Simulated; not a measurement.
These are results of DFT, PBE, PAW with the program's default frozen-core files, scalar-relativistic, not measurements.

Fixed geometries (conventional cell, sites, source; prototypes and MP cells may be hypothetical) and settings:

NaNiO2: C2/m, a = 5.33 Å, b = 2.86 Å, c = 5.59 Å, α = 90.00°, β = 110.50°, γ = 90.00°; Na 2d (0.000 0.500 0.500), Ni 2a (0.000 0.000 0.000), O 4i (0.278 0.000 0.795); COD 4124638, reported; 16×16×8 k mesh, smearing 0.03 eV, cell moment 1.0 μB from parallel starts
CdNi3N: Pm-3m, a = 3.85 Å, b = 3.85 Å, c = 3.85 Å, α = 90.00°, β = 90.00°, γ = 90.00°; Cd 1a (0.000 0.000 0.000), Ni 3c (0.000 0.500 0.500), N 1b (0.500 0.500 0.500); COD 1563188, reported; 7×7×7 k mesh, smearing 0.05 eV, cell moment 0.0 μB from parallel starts
KNiF3: Pm-3m, a = 4.00 Å, b = 4.00 Å, c = 4.00 Å, α = 90.00°, β = 90.00°, γ = 90.00°; K 1a (0.000 0.000 0.000), Ni 1b (0.500 0.500 0.500), F 3c (0.500 0.500 0.000); COD 5910032, reported, may be off; 7×7×7 k mesh, smearing 0.05 eV, cell moment 2.0 μB from parallel starts
CaNiH3: Pm-3m, a = 3.55 Å, b = 3.55 Å, c = 3.55 Å, α = 90.00°, β = 90.00°, γ = 90.00°; Ca 1b (0.500 0.500 0.500), Ni 1a (0.000 0.000 0.000), H 3d (0.500 0.000 0.000); COD 1528847, reported; 10×10×10 k mesh, smearing 0.08 eV, cell moment 0.0 μB from parallel starts
TaNi2: I4/mmm, a = 3.16 Å, b = 3.16 Å, c = 7.95 Å, α = 90.00°, β = 90.00°, γ = 90.00°; Ta 2a (0.000 0.000 0.000), Ni 4e (0.000 0.000 0.333); COD 1522278, reported; 14×14×18 k mesh, smearing 0.03 eV, cell moment 0.0 μB from parallel starts

Semilocal functionals give too small gaps and can close them; gaps under 0.4 eV may also close off the mesh.

Spin–orbit coupling is left out, though it moves levels of the heavy atoms by tenths of an eV or more.

The table gives the Bader charge on Ni.

| compound | charge | gap |
| --- | --- | --- |
| NaNiO2 (C2/m) | +1.27 e | none |
| CdNi3N (Pm-3m) | +0.32 e | none |
| KNiF3 (Pm-3m) | +1.40 e | 0.69 eV |
| CaNiH3 (Pm-3m) | -0.04 e | none |
| TaNi2 (I4/mmm) | -0.58 e | none |

Timing: 5 timed runs behind this (inputs of 3 to 5 atoms) took 22 s to 3.3 min of wall time each (median 32 s), on 1 to 2 threads (processor not recorded). The program was a development build.
